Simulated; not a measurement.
CaC2 (I4/mmm) from a database structure, relaxed with r2SCAN in a PAW code. Space group I4/mmm (No. 139), tetragonal; a = 3.867 Å, c = 6.393 Å in the conventional setting, 15.93 Å³ an atom. Around Ca lie 10 C at 2.57–2.80 Å; around C lie 1 C at 1.25 Å and 5 Ca at 2.57–2.80 Å.

The axes x, y and z are those of this cell:
```
CELL_PARAMETERS angstrom
-1.93325 1.93325 3.19643
1.93325 -1.93325 3.19643
1.93325 1.93325 -3.19643
ATOMIC_POSITIONS crystal
Ca 0.00000 0.00000 0.00000
C 0.59791 0.59791 0.00000
C 0.40209 0.40209 0.00000
```

Unstrained: The PBE gap is indirect, 1.336 eV (Γ–M (0.85 of the way from Γ) to X), below the direct gap of 2.375 eV at X. With r2SCAN the valence top lies at Γ–M (0.85 of the way from Γ) and the conduction bottom at X, 1.657 eV higher; the smallest vertical gap, at X, is 2.717 eV. The HSE06 gap is indirect, 2.609 eV (M to X), below the direct gap of 3.754 eV at X. Meshes: PBE 10×10×10, r2SCAN 10×10×10, HSE06 6×6×6. Strains are changes of length per length. After each strain the atoms were relaxed again with r2SCAN within the symmetry that the strain leaves, so tilts or polar shifts that break it weren't tested; points keep the names that they have in the unstrained zone. Spin-unpolarised throughout; all numbers are computed.

Task: Apply uniaxial -2.91 % along z, other directions held. How far does the gap move, against the unstrained cell?

Result: PBE: the gap goes from 1.336 to 1.310 eV (-0.026 eV); the edges go from Γ–M (0.85) → X to Γ–M (0.73) → X. r2SCAN: the gap goes from 1.657 to 1.635 eV (-0.022 eV); the edges go from Γ–M (0.85) → X to Γ–M (0.73) → X. HSE06: the gap goes from 2.609 to 2.597 eV (-0.012 eV); the edges go from M → X to Γ–M (0.73) → X. The r2SCAN energy rises by 11.3 meV an atom.

Task: Apply uniaxial +3.96 % along x, other directions held. How far does the gap move, against the unstrained cell?

Result: PBE: the gap goes from 1.336 to 1.521 eV (+0.185 eV); the edges go from Γ–M (0.85) → X to Γ–M (0.81) → X. r2SCAN: the gap goes from 1.657 to 1.849 eV (+0.192 eV); the edges go from Γ–M (0.85) → X to Γ–M (0.81) → X. HSE06: the gap goes from 2.609 to 2.808 eV (+0.199 eV); the edges go from M → X to Γ–M (0.81) → X. The r2SCAN energy rises by 7.6 meV an atom.

Task: Estimate what uniaxial +3.42 % along y, other directions held does to the gap.

Result: PBE: the gap goes from 1.336 to 1.497 eV (+0.161 eV); the edges go from Γ–M (0.85) → X to Γ–M (0.81) → X. r2SCAN: the gap goes from 1.657 to 1.824 eV (+0.167 eV); the edges go from Γ–M (0.85) → X to Γ–M (0.81) → X. HSE06: the gap goes from 2.609 to 2.782 eV (+0.173 eV); the edges go from M → X to Γ–M (0.81) → X. The r2SCAN energy rises by 5.7 meV an atom.

Task: Estimate what biaxial -5.11 % in x and y, z held does to the gap.

Result: PBE: the gap goes from 1.336 to 0.786 eV (-0.550 eV); the edges go from Γ–M (0.85) → X to M → X. r2SCAN: the gap goes from 1.657 to 1.088 eV (-0.569 eV); the edges go from Γ–M (0.85) → X to M → X. HSE06: the gap goes from 2.609 to 2.019 eV (-0.590 eV). The r2SCAN energy rises by 41.8 meV an atom.

Where an edge lies off the special points, it is a point of the mesh or the k point where a search put PBE's edge or least direct gap, reused for the other functionals, whose own edges may lie a little apart.

The meshes of the hybrids are coarse, so their gaps aren't converged to the digits shown.

Wall-clock times with 3 atoms in the input: PBE single point (5 runs), 1.1 to 1.8 s each; r2SCAN single point (5 runs), 2.1 to 4.3 s each; HSE06 single point (5 runs), 22 to 34 s each. They ran on 4 threads of Arm Neoverse V2. Launch command: `dft run input.yaml --threads 4 --pin off --max-ram 4608MiB --backend cpu --events-out ev --progress --plain --runs-dir out`. The times give a sense of scale, and aren't a controlled comparison. The hosts were shared, and the program was a development build.
